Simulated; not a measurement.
MgRh, space group Pm-3m: an equation of state with a fit, run with the program's Python interface.

Script `eos.py`:
```python
"""Bulk modulus of MgRh from an E(V) curve."""

import warnings

import dft as az
import numpy as np
from pymatgen.analysis.eos import EOS

vectors0 = np.array([
    [3.0992, 0.0, 0.0],
    [0.0, 3.0992, 0.0],
    [0.0, 0.0, 3.0992],
])
sites = [
    ("Mg", (0.0, 0.0, 0.0)),
    ("Rh", (0.5, 0.5, 0.5)),
]


def crystal_on(cell):
    crystal = az.Crystal(lattice=az.Lattice.of(cell))
    for symbol, position in sites:
        crystal = crystal.atom(symbol, position)
    return crystal


def main() -> None:
    warnings.simplefilter("ignore", az.DeckWarning)

    # uniform scaling of the cell
    volumes, energies, pressures = [], [], []
    for scale in np.linspace(0.95, 1.07, 5):
        cell = vectors0 * scale ** (1 / 3)
        setup = (
            crystal_on(cell).calculation()
            .pseudopotentials("nc")
            .occupations("fermi_dirac", width=0.3)
            .scf(lower_state_search="standard", self_checks="high")
            .mixing("msr1", ndim=4, beta=0.2)
            .functional("PBE")
            .kpoints(7, 7, 7)
            .stress()
        )
        summary = setup.run(threads=1, pin="off").report
        volumes.append(abs(np.linalg.det(cell)) / len(sites))
        energies.append(summary["free_energy_ev"] / len(sites))
        pressures.append(np.trace(summary["stress_gpa"]) / 3)
        print(f"V = {volumes[-1]:8.4f} A^3/atom  F = {energies[-1]:.5f} eV/atom  P = {pressures[-1]:8.3f} GPa")

    for form in ["murnaghan"]:
        fit = EOS(eos_name=form).fit(volumes, energies)
        print(f"{form:18s} V0 {fit.v0:8.4f} A^3/atom  B0 {fit.b0_GPa:7.1f} GPa  B1 {fit.b1:5.2f}")


if __name__ == "__main__":
    main()
```

Its results, one of them left out:

| V (Å³/atom) | F less the lowest row shown (meV/atom) |
| --- | --- |
| 14.140 | 42.50 |
| 14.586 | 16.96 |
| 15.033 | 3.38 |
| 15.479 | 0.00 |
| 15.926 | ? |

What is the missing energy at 15.926 Å³ an atom?

A third-order Birch-Murnaghan fit, E = E0 + (9 V0 B0 / 16) [(t - 1)³ B' + (t - 1)² (6 - 4t)] with t = (V0/V)^(2/3), through the 4 rows shown gives V0 = 15.418 Å³, B0 = 110.0 GPa, B' = 4.45 and E0 = -0.08 meV. At V = 15.926 Å³, t = 0.97864, and the fit extrapolates to 5.33 meV. The run gave 5.27 meV, a miss of 0.05 meV.

Reading the output:
- These settings explore the input space; cutoff and mesh may be short of convergence.
- The mesh is modest for a metal, so energies can be off by several to tens of meV an atom and pressures by half a GPa or more; differences at equal mesh fare better.
- Pressure is positive in compression.
- The starting cell is as deposited in a crystallographic database; the results hold for this polymorph, which needn't be the stable one.
- Cost: about 7 core-seconds.
